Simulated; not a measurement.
# InAs (F-43m) in the unnamed code: further runs, part 3 of 3

The unnamed code. The steps go on from the part before.

### Step 6. Relaxation of cell and atoms, HSE06

File input.yaml:

```yaml
crystal:
  lattice:
    - [0.0, 3.018, 3.018]
    - [3.018, 0.0, 3.018]
    - [3.018, 3.018, 0.0]
  atoms:
    - { symbol: In, position: [0.0, 0.0, 0.0] }
    - { symbol: As, position: [0.75, 0.75, 0.75] }
hamiltonian:
  xc: hse06
  pseudopotentials: { kind: paw }
kpoints:
  mp_grid: { grid: [4, 4, 4] }
scf:
  occupations: { method: fermi_dirac, width: 0.05 }
output:
  forces: true
  stress: true
relax:
  f_tol: 0.01
  max_steps: 40
  cell: { stress_tol: 0.05 }
```

Potentials or basis: unnamed-code PAW.

On the command line:

```sh
> dft run input.yaml --threads 2 --pin off --max-ram 5632MiB --backend cpu --events-out ev --progress --plain --runs-dir out
```

Log:

```text
Warning: RAYON_NUM_THREADS=2 ignored (pool sized by the plan → 2); use --threads N
Engine: dft, x86_64-unknown-linux-gnu
Pseudopotentials: kind: paw
Pseudopotential: In, paw, valence charge 13, recommended cutoff 420 eV (normal), In.paw
Pseudopotential: As, paw, valence charge 15, recommended cutoff 420 eV (normal), As.paw
Functional definition: HSE06
  parameter a = 0.25
  parameter omega = 0.11/bohr
  exchange = pbe_x - a*pbe_x_sr(omega) + a*exact_x_sr(omega)
  correlation = pbe_c
Crystal: 2 atoms, lattice volume = 54.978 Å³
Basis set: ecut = 420 eV, 1067 PW (Γ), exchange–correlation on 60×60×60 points (8 copies of the dense FFT grid, shifted against one another)
Bands: 18, of which v1, the nominal top of the filled ones, is band 14 counted from 1 (13 counted from 0)
Symmetry: 24 space group operations
Space group: F-43m (ITA 216), of the structure as read, at distance tolerance 3.8e-5 Å
k-points: 8 of 64 (time reversal used)
Non-local potential: In, projectors of the file, l = 0: 2, l = 1: 2, l = 2: 2, l = 3: 2
Non-local potential: As, projectors of the file, l = 0: 2, l = 1: 2, l = 2: 3, l = 3: 1
PAW form: soft (Blöchl's): semilocal exchange-correlation on the pseudo side does not see the compensation charge
PAW frozen core: In, regenerated for the run's functional, and the local potential with it (the file was generated under x = pbe(κ = 0.804, μ = 0.2195149727645171), c = pbe(β = 0.06672455060314922))
PAW frozen core: As, regenerated for the run's functional, and the local potential with it (the file was generated under x = pbe(κ = 0.804, μ = 0.2195149727645171), c = pbe(β = 0.06672455060314922))
PAW one-centre angular grid: In, 590 points (default); XC on 64 Gauss nodes
PAW one-centre angular grid: As, 590 points (default); XC on 64 Gauss nodes
Initial density: superposition of atomic densities (neutral atoms: chi_scale 0, normalization atom), corrected by the library's trained network
Initial wavefunctions: pseudopotential atomic-orbital guess
Functional: x = pbe(κ = 0.804, μ = 0.2195149727645171), c = pbe(β = 0.06672455060314922), warm-up for x = pbe(κ = 0.804, μ = 0.2195149727645171) + 0.25 (exact − pbe) at short range (hse, ω = 0.20786987370883472 Å⁻¹), c = pbe(β = 0.06672455060314922); HSE06 as pw.x's `hse` composes it (authors' and Libxc's form: `xc: wpbeh`)
SCF iter   1: F=—  HF=-10454.281748 eV  |F-HF|=—  |Δ(HF+E_count)|=         —  Δρ=1.42e-3  dr2=1.96e-3  ethr=1.77e-3  ⟨swp⟩=6.5  Hψ=587  notcnv=0
preconditioner: auto → none  [insulator: Δε(μ)=0.939 eV  Ē_g=14.740 eV  σ=0.050 eV  W_gap=0.67  n_scr=14 (ndim 8)  ℏωp=21.2 eV  f_vac=0.106  D(μ)=0.42/eV (n_scr^D=0)]
iter 2 solved again at ethr=4.87e-7 eV; its pass at ethr=7.01e-6 eV (dr2=1.36e-4 eV) is discarded
SCF iter   2: F=—  HF=-10454.281434 eV  |F-HF|=—  |Δ(HF+E_count)|=   3.14e-4  Δρ=3.95e-4  dr2=1.36e-4  ethr=4.87e-7  ⟨swp⟩=2.1  Hψ=731  notcnv=0
SCF iter   3: F=—  HF=-10454.281399 eV  |F-HF|=—  |Δ(HF+E_count)|=   3.47e-5  Δρ=1.47e-4  dr2=8.07e-6  ethr=4.86e-7  ⟨swp⟩=3.6  Hψ=346  notcnv=0
SCF iter   4: F=—  HF=-10454.281421 eV  |F-HF|=—  |Δ(HF+E_count)|=   2.24e-5  Δρ=2.05e-5  dr2=2.56e-7  ethr=2.88e-8  ⟨swp⟩=3.2  Hψ=320  notcnv=0
SCF iter   5: F=—  HF=-10454.281422 eV  |F-HF|=—  |Δ(HF+E_count)|=   2.27e-7  Δρ=8.45e-6  dr2=2.43e-8  ethr=9.15e-10  ⟨swp⟩=3.6  Hψ=349  notcnv=0
SCF iter   6: F=—  HF=-10454.281422 eV  |F-HF|=—  |Δ(HF+E_count)|=   7.55e-8  Δρ=1.87e-6  dr2=3.42e-9  ethr=8.66e-11  ⟨swp⟩=4.1  Hψ=362  notcnv=0
SCF iter   7: F=—  HF=-10454.281422 eV  |F-HF|=—  |Δ(HF+E_count)|=  9.11e-10  Δρ=4.23e-7  dr2=1.78e-10  ethr=1.22e-11  ⟨swp⟩=3.5  Hψ=310  notcnv=0
SCF iter   8: F=-10454.281422 eV  HF=-10454.281422 eV  |F-HF|=0.00e0  |Δ(HF+E_count)|=  1.09e-11  Δρ=8.10e-8  dr2=2.22e-12  ethr=1.00e-12  ⟨swp⟩=4.0  Hψ=370  notcnv=0
[... 159 lines left out ...]
SCF iter   6: F=-10459.546762 eV  HF=-10459.546762 eV  |F-HF|=8.77e-10  |Δ(HF+E_count)|=  4.55e-11  Δρ=6.57e-8  dr2=3.22e-12  ethr=1.00e-12  ⟨swp⟩=3.0  Hψ=276  notcnv=0
SCF 15 converged in 6 iterations: F = -10459.546762 eV  dr2 = 3.22e-12
hybrid outer 1: dexx = +4.483e-7 eV, tail = 1.37e-8 eV
Exchange kernel: α = 0.2500, screened, ω = 0.2079 Å⁻¹, Wigner–Seitz truncation, v(0) = 1035.7946 eV·Å³, q-mesh 4×4×4, nearest image of the exchange supercell L = 17.29 Å, pair-density grid 18×18×18, without the augmentation charges, whose exchange is taken in its separable form by FFT convolution over the k-point mesh (sized by the pseudopotential files, 24×24×24 at the most), smooth part of the exact exchange by density-matrix convolution
Frozen-core exchange: fock
SCF iter   1: F=—  HF=-10459.546762 eV  |F-HF|=—  |Δ(HF+E_count)|=         —  Δρ=9.69e-7  dr2=7.03e-10  ethr=2.44e-10  ⟨swp⟩=12.5  Hψ=529  notcnv=0
preconditioner: auto → none  [insulator: Δε(μ)=0.386 eV  Ē_g=16.528 eV  σ=0.050 eV  W_gap=0.95  n_scr=14 (ndim 8)  ℏωp=20.8 eV  f_vac=0.114  D(μ)=0.04/eV (n_scr^D=0)]
SCF iter   2: F=-10459.546762 eV  HF=-10459.546762 eV  |F-HF|=6.73e-11  |Δ(HF+E_count)|=  3.26e-10  Δρ=1.61e-7  dr2=1.57e-11  ethr=2.10e-12  ⟨swp⟩=3.8  Hψ=388  notcnv=0
SCF 16 converged in 2 iterations: F = -10459.546762 eV  dr2 = 1.57e-11
  Residual-converged pass: ⟨swp⟩=4.6  Hψ=476  notcnv=0  max |occ|·‖R‖ = 9.9e-9 eV (tolerance 1.0e-8 eV)  dr2=1.57e-11  dr2_onsite=2.62e-12  max |Δocc| = 9.4e-14
hybrid outer 2: dexx = +7.782e-11 eV, tail = 3.86e-11 eV, Δε = 5.12e-5 eV (about 4.64e-6 eV left of the loop's levels)
relax step   5: F+E_penalty+E_count = -10459.54676205 eV  Δ(F+E_penalty+E_count) = -4.208e-4 eV  max|allowed force component| = 3.712e-17 eV/Å  Δτ_max = 0.0000 Å  P = +0.003 GPa  Ω = 57.120 Å³  stress off target by 2.57e-3 GPa  SCF on the basis re-selected at this cell (its energy is not comparable with the rows above)  (8 SCF iters)
basis re-selected at this cell: Δ(F+E_penalty+E_count) = -4.208e-4 eV, ΔP = -0.001 GPa vs the last step (what re-selecting the basis moved, of the pressure what is left beyond the Pulay correction that the steps carried, after the strain that the cell walked since its last selection, with what the two solves' SCF thresholds leave and, on support functions, any second-order correction that the steps lacked; it is no measure of the basis error at this ecutwfc). This SCF's stress stands 2.57e-3 GPa from its target on what of the cell is left free (relax.cell.stress_tol is 5.00e-2 GPa) and its largest allowed force component is 3.71e-17 eV/Å (relax.f_tol is 1.00e-2 eV/Å): within both
hybrid SCF converged: 2 outer / 8 inner (+0 warm-up), last move |dexx| = 7.78e-11 eV, tail = 3.86e-11 eV
Stability not checked: this state was not tested for a lower state beside it, because the functional holds exact exchange (a hybrid, or Hartree-Fock), whose exchange loop this test does not read (fock_operator; see scf.lower_state_search)
Free energy (F): -10459.546762 eV
Frozen-core exchange: fock
Harris-Foulkes:  -10459.546762 eV  (|F-HF|=6.73e-11)
Internal energy: -10459.546220 eV  (E = F + TS)
E sigma→0 (E₀):  -10459.546491 eV
Entropy (-TS):   -0.000542 eV (-0.271 meV/atom)
Fermi energy:    7.268120 eV
--- Per-component energies (eV) ---
  E_band       = -387.440007
  E_kinetic    = 345.858553
  E_local      = -3321.973345  (includes V_loc(G=0)·N_el)
  E_nonlocal   = -303.418740
  E_hartree    = 1606.386857
  E_xc         = -234.341908
  E_vxc        = -142.330551  (∫ρ·V_xc dr)
  E_exx        = -93.553931  (= α·E_x^exact, valence–valence)
  E_paw        = -5962.462120  (= ΣΔE_a)
  E_vpaw       = 8.758134  (= ΣTr[D̂ρ^β])
  E_aug_tail   = 0.000034  (compensation charges beyond the density's cutoff)
  E_ewald      = -2495.792606
  E_core_change = -0.249015  (= ΣΔE_core)
  E_smearing   = -0.000542  (= −TS)
  E_closure    = 0.000000  (closes the sum)
  Σ components = -10459.546762   (vs F -10459.546762, Δ=0.00e0)
--- Forces (eV/Å), atoms counted from 1 ---
  atom   1  In    -0.00000000     0.00000000     0.00000000
  atom   2  As     0.00000000    -0.00000000    -0.00000000
  max |Σ_I F_I| component: 7.38e-17 eV/Å
--- Stress (GPa, compression-positive) ---
        0.002569       0.000000      -0.000000
        0.000000       0.002569       0.000000
       -0.000000       0.000000       0.002569
  P = ⅓ Tr σ = 0.0026 GPa (0.026 kbar)
--- Band table (eV; the first three rows and the last of 8) ---
  k-point 0: bands = ["-31.2617", "-31.2617", "-31.2617", "-31.2537", "-31.2537", "-9.1019", "-9.1019", "-9.1019", "-8.9794", "-8.9794", "-5.7309", "7.0470", "7.0470", "7.0470", "7.4331", "11.6877"]
  k-point 1: bands = ["-31.2617", "-31.2617", "-31.2617", "-31.2536", "-31.2536", "-9.1504", "-9.0851", "-9.0851", "-8.9785", "-8.9785", "-5.1104", "3.2096", "6.4630", "6.4630", "8.9216", "12.4266"]
  k-point 2: bands = ["-31.2617", "-31.2616", "-31.2616", "-31.2536", "-31.2536", "-9.1958", "-9.0726", "-9.0726", "-8.9733", "-8.9733", "-4.2189", "0.9671", "6.0228", "6.0228", "8.6307", "12.4732"]
  k-point 7: bands = ["-31.2617", "-31.2617", "-31.2614", "-31.2536", "-31.2535", "-9.2285", "-9.0561", "-9.0342", "-8.9933", "-8.9725", "-3.6016", "1.0303", "3.9879", "4.1049", "12.0188", "12.0440"]
  guard bands above this table: 2 of the run's 18 bands. The solve was not asked for them (output.publish_guard_bands: true or output.eigenvalues: true publishes all)
--- Relaxed structure (4 steps of the walk, 4 accepted, 1 SCFs on fresh bases) ---
  F+E_penalty+E_count = -10459.54676205 eV   max|allowed force component| = 3.712e-17 eV/Å   (the final SCF, on the basis selected at the relaxed cell)
  cell:  # Å, volume = 57.1202 Å³
    - [-1.5731961151565134e-33, 3.0567037596146056, 3.0567037596146056]
    - [3.0567037596146056, 8.050687811975034e-33, 3.0567037596146056]
    - [3.0567037596146056, 3.0567037596146056, 6.674937363093224e-33]
  atoms:
    - { symbol: In, position: [4.214434175300651e-34, -6.182056440109789e-34, -8.282626155243868e-34] }
    - { symbol: As, position: [0.7499999999999999, 0.7499999999999999, 0.7499999999999999] }
```

Wall time 71 s (2 threads of Intel Xeon at 2.70GHz, shared host); peak memory 0.85 GiB.

Results:

```
Free energy                            : -10459.5468 eV
Relaxed volume                         : 28.56 Å³/atom
Relaxed cell                           : a = 4.323 Å, b = 4.323 Å, c = 4.323 Å, α = 60.00°, β = 60.00°, γ = 60.00°
Space group after relaxing (to 0.05 Å) : F-43m (No. 216)
Energy gained by relaxing              : 7.8 meV/atom
Ionic steps                            : 5
Pressure after relaxing                : 0.0 GPa
Band gap on the k mesh                 : 0.39 eV, direct
```

Step by step:
```csv
step,energy change (eV),largest force (eV/Å),volume (Å³)
1,0.0000,0.0000,54.98
2,-0.0124,0.0000,58.04
3,-0.0151,0.0000,57.20
4,-0.0152,0.0000,57.12
5,-0.0156,0.0000,57.12
```

Final structure:
```
CELL_PARAMETERS angstrom
0.00000 3.05670 3.05670
3.05670 0.00000 3.05670
3.05670 3.05670 0.00000
ATOMIC_POSITIONS crystal
In 0.00000 0.00000 0.00000
As 0.75000 0.75000 0.75000
```

Levels at points of the mesh, in eV from the valence-band top:
| k point | band 11 | band 12 | band 13 | band 14 | band 15 | band 16 |
| --- | --- | --- | --- | --- | --- | --- |
| (0.00, 0.00, 0.00) | -12.78 | 0.00 | 0.00 | 0.00 | 0.39 | 4.64 |
| (0.00, 0.00, -0.50) | -11.27 | -6.08 | -1.02 | -1.02 | 1.58 | 5.43 |
| (0.00, -0.50, -0.50) | -10.69 | -6.18 | -2.42 | -2.42 | 2.17 | 2.72 |

Caveat: the k mesh is coarse (spacing up to 0.45 Å⁻¹), so the values aren't converged, least of all with exact exchange; the plane-wave basis is chosen anew once the cell has moved, so the energies of steps on either side of that aren't comparable; spin-orbit coupling is left out, which moves the levels of the heavy elements; the PAW data sets come from PBE, with cores solved anew for the run's functional, which leaves a small shift of forces and pressure. Zero-point motion and thermal expansion aren't in these numbers.

### Step 7. The runs side by side

```tsv
task	level	spin	cell	gap on the mesh (eV)	pressure (GPa)	relaxed volume (Å³/atom)
single point	HSE06	SOC, no magnetisation	as given	0.49	2.4	-
relaxation of cell and atoms	HSE03	off	relaxed	0.19	0.0	28.73
relaxation of cell and atoms	PBE0	off	relaxed	1.03	0.0	28.46
relaxation of cell and atoms	B3LYP	off	relaxed	none	0.0	30.20
relaxation of cell and atoms	HSE06	off	relaxed	0.39	0.0	28.56
```

Alike in all rows: potentials or basis unnamed-code PAW; k mesh 4 × 4 × 4; cutoff (eV) 420; smearing fermi-dirac 0.05 eV; the mesh is coarse, so values aren't converged.

Caveats: all runs use coarse meshes; the PAW data sets come from PBE, with cores solved anew for the run's functional, which leaves a small shift of forces and pressure; the plane-wave basis is chosen anew once the cell has moved, so the energies of steps on either side of that aren't comparable (some runs); spin-orbit coupling is left out, which moves the levels of the heavy elements (some runs); the thresholds are loose for stress (some runs).

Total energies depend on the potentials used, so only differences within one code and one set of settings carry meaning.
